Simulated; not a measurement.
# Na3ClO: the band gap up the ladder of functionals

The task here is to estimate one member of a computed series from the others.

Program: an electronic-structure code. PAW datasets, plane waves. Calculated at 0 K for a non-magnetic cell.

## The system as given

The cell was relaxed beforehand with r2SCAN.

Space group Pm-3m (No. 221), cubic; a = 4.466 Å in the conventional setting, 17.82 Å³ an atom. Na has 2 O at 2.23 Å and 4 Cl at 3.16 Å; Cl has 12 Na at 3.16 Å; O has 6 Na at 2.23 Å.

Structure file:

```cif
data_structure
_symmetry_space_group_name_H-M 'P 1'
_symmetry_Int_Tables_number 1
_cell_length_a 4.4664
_cell_length_b 4.4664
_cell_length_c 4.4664
_cell_angle_alpha 90.000
_cell_angle_beta 90.000
_cell_angle_gamma 90.000
_cell_volume 89.10
loop_
_atom_site_label
_atom_site_type_symbol
_atom_site_fract_x
_atom_site_fract_y
_atom_site_fract_z
_atom_site_occupancy
Na1 Na 0.50000 0.00000 0.00000 1
Na2 Na 0.00000 0.50000 0.00000 1
Na3 Na 0.00000 0.00000 0.50000 1
Cl1 Cl 0.50000 0.50000 0.50000 1
O1 O 0.00000 0.00000 0.00000 1
```

The first run:

input.yaml reads:

```yaml
crystal:
  lattice:
    - [4.4663508371, 0.0, 0.0]
    - [0.0, 4.4663508371, 0.0]
    - [0.0, 0.0, 4.4663508371]
  atoms:
    - { symbol: Na, position: [0.5, 0.0, 0.0] }
    - { symbol: Na, position: [0.0, 0.5, 0.0] }
    - { symbol: Na, position: [0.0, 0.0, 0.5] }
    - { symbol: Cl, position: [0.5, 0.5, 0.5] }
    - { symbol: O, position: [0.0, 0.0, 0.0] }
kpoints:
  mp_grid: { grid: [6, 6, 6] }
  band_path:
    path:
      - [[0.0, 0.0, 0.0], [-9.230047947266e-52, 0.5, -1.437362785751e-35], [0.5, 0.5, -4.026186975828e-52], [0.0, 0.0, 0.0], [0.5, 0.5, 0.5], [-9.230047947266e-52, 0.5, -1.437362785751e-35]]
      - [[0.5, 0.5, 0.5], [0.5, 0.5, -4.026186975828e-52]]
    npoints: 10
hamiltonian:
  xc: pbe
scf:
  occupations: { method: fermi_dirac, width: 0.02 }
  n_extra_bands: 5
output:
  forces: true
  stress: true
  eigenvalues: true
```

Run with:

```sh
dft run input.yaml --threads 2 --pin off --max-ram 29491MiB --backend cpu --events-out ev --progress --plain --runs-dir out
```

Steps of the session up to this table: Band structure with PBE; r2SCAN; HSE06; PBE0; LDA at the same geometry; DDH-PBE0; r2SCANh at the same geometry.

One table of the session follows, with a row left open; its other results are not shown here.

| level | gap (eV) |
| --- | --- |
| PBE | 2.19 |
| r2SCAN | ? |
| HSE06 | 3.58 |
| PBE0 | 4.30 |
| LDA | 2.03 |
| DDH-PBE0 | 5.16 |
| r2SCANh | 3.49 |

Q: Estimate the row for r2SCAN from the others.

The run gave: gap (eV): 2.74. In the column «gap (eV)» it lies between PBE (2.19) and r2SCANh (3.49).

Meshes: PBE 6×6×6, r2SCAN 6×6×6, HSE06 4×4×4, PBE0 4×4×4, LDA 6×6×6, DDH-PBE0 4×4×4, r2SCANh 4×4×4

LDA gives the least gap, 2.03 eV, and DDH-PBE0 the largest, 5.16 eV. Against HSE06, PBE is short by 1.39 eV, at 61 % of it, and r2SCAN 77 %. PBE0 lies 0.72 eV above HSE06, which differs from it by screening the long-range exchange.

Caveats from the session: Warnings in the runs' records: stress exchange threshold loose, stress scf threshold loose.

Timing: 7 timed runs behind this (inputs of 5 atoms) took 2.3 to 33 s of wall time each (median 25 s), on 2 threads of AMD EPYC 7R13 (Zen 3), plus one NVIDIA H100 GPU for 4 of the runs. Among them: LDA single point, 2.3 s on 2 threads; PBE band structure, 2.9 s on 2 threads; r2SCAN single point, 5.4 s on 2 threads; PBE0 single point, 25 s on one NVIDIA H100 GPU, with 2 threads; r2SCANh single point, 25 s on one NVIDIA H100 GPU, with 2 threads; HSE06 single point, 27 s on one NVIDIA H100 GPU, with 2 threads. Each time covers all that its run computed. The hosts were shared with other jobs. The program was a development build.
